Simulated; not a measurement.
Relaxation of InBi

All numbers below come from DFT PBE, scalar-relativistic, plane waves, PAW. Settings: 420 eV cutoff, 10×10×10 k-mesh, Gaussian smearing of 0.10 eV, no spin polarisation.

What was changed: biaxial strain in the a-b plane, c and atoms relaxed: -1.5 %.

Spin–orbit coupling is left out, which can shift energies with elements as heavy as these.

Command:

```bash
dft run input.yaml --threads 1 --pin off --max-ram 2560MiB --backend cpu --events-out ev --progress --plain --runs-dir out
```

Input:

```yaml
crystal:
  lattice:
    - [4.9057194419, 0.0, 0.0]
    - [0.0, 4.9057194419, 0.0]
    - [0.0, 0.0, 5.0655666442]
  atoms:
    - { symbol: In, position: [0.5, 0.5, 0.0] }
    - { symbol: In, position: [0.0, 0.0, 0.0] }
    - { symbol: Bi, position: [0.5, 0.0, 0.3939099212] }
    - { symbol: Bi, position: [0.0, 0.5, 0.6060900788] }
basis:
  ecutwfc: 420
kpoints:
  mp_grid: { grid: [10, 10, 10] }
hamiltonian:
  xc: pbe
scf:
  occupations: { method: gaussian, width: 0.1 }
output:
  forces: true
  stress: true
  eigenvalues: true
relax:
  adjacent_minimum: "off"
  f_tol: 0.008
  max_steps: 40
  cell: { stress_tol: 0.015, fix: [a, b, gamma] }
```

F is the free energy. Steps run on the plane waves of an earlier cell, but the last one, and at times one on the way, on a freshly chosen basis, so a repeated geometry can differ a little in energy. The held parts of the cell keep their stress, so P needn't end at zero.

Steps:

```
step F − F(1) (eV) largest force component (eV/Å) V (Å³/atom) P (GPa)
   1         0.0000                           0.039       30.477     0.88
   2        -0.0031                           0.034       30.733     0.63
   3        -0.0036                           0.056       31.011     0.63
   4        -0.0047                           0.003       31.058     0.42
   5        -0.0052                           0.003       31.058     0.42
```

Relaxed structure:

```yaml
crystal:
  lattice:
    - [4.90572, 0.00000, 0.00000]
    - [0.00000, 4.90572, 0.00000]
    - [0.00000, 0.00000, 5.16218]
  atoms:
    - { symbol: In, position: [0.50000, 0.50000, 0.00000] }
    - { symbol: In, position: [0.00000, 0.00000, 0.00000] }
    - { symbol: Bi, position: [0.50000, 0.00000, 0.38444] }
    - { symbol: Bi, position: [0.00000, 0.50000, 0.61556] }
```

The structure is tetragonal, space group P4/nmm (No. 129). The conventional cell has a = 4.906 Å, b = 4.906 Å, c = 5.162 Å, α = 90.00°, β = 90.00°, γ = 90.00°. Around In (site symmetry -4m2) lie 4 Bi at 3.16 Å and 4 In at 3.47 Å. Bi (site symmetry 4mm) has 4 In at 3.16 Å as nearest neighbours.

The run converged. The run took 2.7 min on 1 thread of AMD EPYC 7R43 64-Core Processor (Zen 3) (shared host), peak memory 0.72 GiB.